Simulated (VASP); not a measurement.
**Al3V under changes of volume**

One of the cells (14.703 Å³/atom); the others are scaled copies at fixed shape and fractional positions:

```
CELL_PARAMETERS angstrom
-1.88310 1.88310 4.14627
1.88310 -1.88310 4.14627
1.88310 1.88310 -4.14627
ATOMIC_POSITIONS crystal
V 0.00000 0.00000 0.00000
Al 0.25000 0.75000 0.50000
Al 0.75000 0.25000 0.50000
Al 0.50000 0.50000 0.00000
```

The cell comes from a database or a generator and needn't be the stable form of this composition.

| Property | Result |
| --- | --- |
| Program | VASP 6.6.1 |
| Functional | PBE |
| Potentials or basis | VASP PAW PBE potentials, release 64 (V_sv, Al) |
| Cutoff | 520 eV |
| k mesh | 10 × 10 × 10 |
| Occupations | fermi-dirac, width 0.05 eV |
| Spin | collinear spin, ferromagnetic start |
| Starting moments | [2.0, 0.0, 0.0, 0.0] μB |

```csv
volume (Å³/atom),energy over the lowest point (meV/atom),pressure (GPa)
13.550,?,?
13.838,23.62,8.8
14.126,10.64,5.7
14.703,0.00,0.4
14.991,1.39,-1.9
15.280,6.68,-4.0
```

Task: What does the run at 13.550 Å³/atom give?

Result: Energy over the lowest point 42.43 meV/atom; pressure 12.2 GPa.

Worked out: A Birch-Murnaghan fit of order 3 (a polynomial in V^(-2/3)) to the other rows has its minimum at 14.75 Å³/atom with B0 = V·E''(V) = 120 GPa and B' = 4.2 at fixed shape and positions, which overstates the stiffness. It gives 42.46 meV/atom at 13.550 Å³/atom, against the run's 42.43, and -dE/dV = 12.2 GPa, against 12.2.

Energies are extrapolated to zero smearing.

Time and hardware: 6 timed runs behind this (PBE equation of state; inputs of 4 atoms) took 2.8 to 6.3 min of wall time each (median 4.7 min), on one MPI rank of Intel Xeon Platinum 8488C (Sapphire Rapids). Launch command: `mpirun -np 1 vasp_std > vasp.out`. The hosts were shared with other jobs.
